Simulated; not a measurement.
EuSe: changes ranked by their effect on the pressure

```yaml
crystal:
  lattice:
    - [0.00000, 3.06437, 3.06437]
    - [3.06437, 0.00000, 3.06437]
    - [3.06437, 3.06437, 0.00000]
  atoms:
    - { symbol: Eu, position: [0.00000, 0.00000, 0.00000] }
    - { symbol: Se, position: [0.50000, 0.50000, 0.50000] }
```

Atom numbers follow the list: Eu1, Se2.

The cell is the one relaxed in the Materials Project (mp-21009), not relaxed further here; entries there can be hypothetical.

Semilocal functionals without a Hubbard term describe localised f shells poorly; where the shell is localised, the real material differs.

Other magnetic orders may lie lower; this is the state that the run reached.

These are results of DFT, PBEsol, all-electron LAPW, scalar-relativistic, not measurements.

Settings: a Γ-centred 9×9×9 k mesh, Fermi–Dirac smearing of 0.03 eV, basis error target 1 meV/atom, spin-polarised from start moments Eu1 7 μB.

Spin–orbit coupling is off unless a change turns it on.

In this reference run the pressure is -3.2 GPa (positive in compression). Each change below is made alone, on the same k mesh, with fractional coordinates held unless an atom is moved; x, y and z are the Cartesian axes.

Order the changes by the shift of the pressure, most negative first.
A. volume scaled by 0.98
B. x and y strained by +4 %, z held
C. volume scaled by 1.02
D. xy engineering shear strain of -4 %

B (-2.1 GPa), C (-0.7 GPa), D (0.0 GPa), A (+0.8 GPa).

Run times: 5 timed runs behind this (inputs of 2 atoms) took 18 s to 8.2 min of wall time each (median 33 s), on one thread of AMD EPYC 9R45 (Zen 5), where recorded. Launch command: `dft run input.yaml --threads 1 --pin off --max-ram 3072MiB --backend cpu --events-out ev --progress --plain --runs-dir out`. Some hosts were shared with other jobs. The program was a development build.
